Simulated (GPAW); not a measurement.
## RbAu: equation of state with PBEsol

Crystal: RbAu.

```xyz
2
Lattice="4.0980 0.0000 0.0000 0.0000 4.0980 0.0000 0.0000 0.0000 4.0980" Properties=species:S:1:pos:R:3 pbc="T T T"
Au    0.0000    0.0000    0.0000
Rb    2.0490    2.0490    2.0490
```

```yaml
Program: GPAW 26.7.0
Task: equation of state
Functional: PBEsol
Potentials_or_basis: PAW data sets generated in the run's folder for this functional
Cutoff: 600 eV
Basis: pw
k_mesh: 7 × 7 × 7
Occupations: fermi-dirac, width 0.05 eV
Spin: no spin polarisation
Maxiter: 150
Eos_scales: "[0.94, 0.96, 0.98, 1.0, 1.02, 1.04, 1.06]"
```

- Equilibrium volume: 32.75 Å³/atom
- Bulk modulus: 16.2 GPa
- Pressure derivative of the bulk modulus: 5.1

Energy against volume, from the lowest point:
| volume (Å³/atom) | energy (meV/atom) |
| --- | --- |
| 32.345 | 0.14 |
| 33.034 | 0.00 |
| 33.722 | 1.25 |
| 34.410 | 3.71 |
| 35.098 | 7.25 |
| 35.786 | 11.73 |
| 36.475 | 17.03 |

It took 83 s on 1 thread of Arm Neoverse V2, on a shared host, peak memory 0.27 GiB.

Caveat: with these Cu and Au data sets, volumes or pressures lay over 1.5 % or 2 GPa off other programs in two to four cells of ten. Spin-orbit coupling is left out, which matters for the levels of Au.
